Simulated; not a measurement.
LuPO4, one structure, two calculations

Cell: a structure deposited in the COD whose atoms were relaxed with PBE, the cell held.

```cif
data_LuPO4
_symmetry_space_group_name_H-M 'I4_1/amd:1'
_symmetry_Int_Tables_number 141
_cell_length_a 6.7914
_cell_length_b 6.7914
_cell_length_c 5.9585
_cell_angle_alpha 90.000
_cell_angle_beta 90.000
_cell_angle_gamma 90.000
loop_
_atom_site_label
_atom_site_type_symbol
_atom_site_symmetry_multiplicity
_atom_site_Wyckoff_symbol
_atom_site_fract_x
_atom_site_fract_y
_atom_site_fract_z
Lu Lu 4 a 0.0000 0.5000 0.2500
P P 4 b 0.0000 0.0000 0.5000
O O 16 h 0.0000 0.1776 0.3371
```

One atom of each set is listed; the run and its k-mesh use a cell of 12 atoms with edges of 5.65, 5.65, 5.65 Å.

First run. Level of theory: DFT, PBE, plane waves and PAW, scalar-relativistic, 420 eV cutoff, Γ-centred 6×6×6 k-points, Fermi–Dirac smearing 0.02 eV.

```
site  V_zz (10²¹ V/m²)     η
  Lu             -2.92  0.00
   P             -0.61  0.00
   O              9.21  0.21
```

Second run. The same atoms and settings, except that the functional is r2SCAN and the cutoff is 500 eV.

(1) What does the second run give?

Answers

(1) 

| site | V_zz | η | change of V_zz |
| --- | --- | --- | --- |
| Lu | -2.31 | 0.00 | +0.61 |
| P | -0.80 | 0.00 | -0.19 |
| O | 9.37 | 0.18 | +0.16 |

The largest change of V_zz is on Lu, from -2.92 to -2.31. In per cent, |V_zz| changes by -21 on Lu, +31 on P, +2 on O (all sites that start above 0.5).

Without spin–orbit coupling the gradients at and beside Lu can be off by some per cent, at some sites by more.
For the first run: At this cell the PBE pressure is 5 GPa, so with PBE the cell would grow if it were relaxed.
For the second run: The largest force is 0.5 eV/Å, so the atoms aren't at the calculated equilibrium and relaxing them would move these values.

Timing: of two timed runs behind this (inputs of 12 atoms), the shorter took 42 s of wall time and the longer 55 s, on one thread of Arm Neoverse V2. Launch command: `dft run input.yaml --threads 1 --pin off --max-ram 2560MiB --backend cpu --events-out ev --progress --plain --runs-dir out`. The hosts were shared, and the program was a development build.
